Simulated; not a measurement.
MoS2:

```
Mo S
1.0
     1.58000    0.91221    6.15000
    -1.58000    0.91221    6.15000
     0.00000   -1.82443    6.15000
Mo S
1 2
Direct
  0.00000 0.00000 0.00000
  0.41700 0.41700 0.41700
  0.25000 0.25000 0.25000
```

Measurements of this composition are mostly on another form, of space group No. 194.

Base run:

```yaml
Program: an electronic-structure code
Functional: PBEsol
Potentials_or_basis: all-electron LAPW, scalar-relativistic
Cutoff: 246 eV
Density_cutoff: 983 eV
Basis_error_allowed: 0.002 eV/atom
k_mesh: 10 × 10 × 10
Occupations: fermi-dirac, width 0.05 eV
Spin: no spin polarisation
```

Its results: band gap on the k mesh 0.91 eV, indirect (least direct gap 1.96 eV); pressure 0.4 GPa; largest force 0.260 eV/Å.

Task: The run is repeated on the same cell with these changes: functional from PBEsol to r2SCAN. What comes out?

Result: Band gap on the k mesh 1.06 eV, indirect (least direct gap 2.07 eV); pressure 4.2 GPa; largest force 0.363 eV/Å.

r2SCAN gives the wider gap, since meta-GGAs in the generalised Kohn-Sham scheme recover part of the derivative discontinuity.

A k mesh can miss the band edges.

Not every run made on this cell is shown here.

Wall times with 3 atoms in the input: PBEsol band structure, 51 s; r2SCAN band structure, 55 s. They ran on 2 threads of Arm Neoverse V2. The times give a sense of scale, and aren't a controlled comparison. The hosts were shared, so the times are rough. The program was a development build.
